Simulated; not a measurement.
Sn: equation of state with LDA

Crystal: Sn.

```
Sn
1.0
    -1.72654    1.77555    2.33834
     1.72654   -1.77555    2.33834
     1.72654    1.77555   -2.33834
Sn
1
Direct
  0.00000 0.00000 0.00000
```

This isn't the form of Sn at room conditions, which is tetragonal (white tin).

```
Program             : unnamed code
Task                : equation of state
Functional          : LDA
Potentials or basis : built-in PAW
Cutoff              : 420 eV
Density cutoff      : 1680 eV
k mesh              : 11 × 11 × 11
Occupations         : fermi-dirac, width 0.05 eV
Spin                : no spin polarisation
```

The equilibrium volume is 25.91 Å³/atom (rough: see the caveat) and the bulk modulus at fixed shape and positions is 60 GPa (rough).

Energy against volume, from the lowest point:
```csv
volume (Å³/atom),energy (meV/atom)
26.953,0.00
27.526,9.58
28.100,22.50
28.673,38.35
29.247,56.78
29.820,77.47
30.394,100.15
```

All runs of the series together: 34 s on 2 threads of AMD EPYC (Zen 3) (shared host).

Caveat: the minimum lies near or beyond the end of the volumes run; the cell was scaled at fixed shape and fractional positions, which overstates the stiffness of a crystal with free parameters, most of all of layers and chains.
